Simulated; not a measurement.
# YAu: how the energy converges with the cutoff

YAu, Pm-3m, a = 3.559 Å. The structure is a COD entry; whether it is the stable form wasn't checked. The program: PBE, PAW, cutoff varied, Γ-centred 12×12×12 mesh on 2 atoms, Gaussian smearing 0.10 eV; no spin polarisation. Single points at one geometry, the cutoff alone changed; ΔE is the energy at zero smearing over the run at 600 eV (runs within 0.3 meV/atom of it are left out). The runs up to 350 eV lie under the cutoff recommended for these PAW datasets.

| cutoff (eV) | ΔE (meV/atom) |
| --- | --- |
| 200 | 4954.15 |
| 250 | ? |
| 300 | 63.70 |
| 350 | 3.98 |
| 420 | 1.00 |

**Question.** Assume ΔE falls exponentially with the cutoff, fit y = ln ΔE against x, the cutoff in eV, to the other rows, and predict the missing value.

**Answer.** y = 8.508, 4.154, 1.381, 0.000. Means x = 317.5, y = 3.5107; Σ(Δx)² = 25675, ΣΔxΔy = -1028; the slope is their ratio. y = 16.22 − 0.04002 x, a factor of ten per 58 eV. At 250 eV this gives ΔE = 500.20 meV/atom. The run gave 696.40, a ratio of 0.72. Between neighbouring rows the decay runs from a factor of ten per 42 eV to one per 117 eV, so one exponential is only a rough guide. The fast fall gives way to a slow tail, so a fit to low cutoffs promises convergence too early.

Cost: 7 of the runs behind this (PBE single point; inputs of 2 atoms) needed 1 to 2.8 s of wall time each (median 1.4 s), on 2 threads (processor not recorded). The program was a development build.
